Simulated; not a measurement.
## Generalised stacking fault in ZnPt

All numbers below come from DFT PBE, scalar-relativistic, plane waves, PAW. Cutoff 420 eV, Γ-centred 20×20×6 k-points, Gaussian smearing of 0.15 eV. Spin–orbit coupling is left out, which can shift energies with elements as heavy as these. No spin polarisation. Energies are free energies at this smearing, counted from the undisturbed cell; pressure is positive in compression.

The starting cell (relaxed at this level; it needn't be the usual structure):

```yaml
crystal:
  lattice:
    - [-2.87732, 0.00000, 0.00000]
    - [0.00000, -2.87732, 0.00000]
    - [0.00000, 0.00000, 10.57597]
  atoms:
    - { symbol: Zn, position: [0.50000, 0.50000, 0.08332] }
    - { symbol: Zn, position: [0.50000, 0.50000, 0.41665] }
    - { symbol: Zn, position: [0.50000, 0.50000, 0.74998] }
    - { symbol: Pt, position: [0.00000, 0.00000, 0.24998] }
    - { symbol: Pt, position: [0.00000, 0.00000, 0.58332] }
    - { symbol: Pt, position: [0.00000, 0.00000, 0.91665] }
```

The cut lies on the cell's a–b face, a (0 0 1) plane (indices in the standard cell, whose axes needn't be the Cartesian ones shown) of area 8.28 Å², between layers 1.76 Å apart. Vector c is tilted by f times 1·a + 0·b (length 2.877 Å) with the atoms' Cartesian places fixed: one unrelaxed fault a cell. The cell is metallic on the mesh throughout.

f, γ (mJ/m²) and a bar:
```
   0.0000          0
   0.1000        160 ###
   0.2000        606 ##########
   0.4000       1745 ##############################
```

By symmetry 0.6000 repeats 0.4000, 0.8000 repeats 0.2000 in energy, with the opposite slope along the path.

Cost: 4 runs of about 16 core-minutes in all, on Arm Neoverse V1 (shared hosts).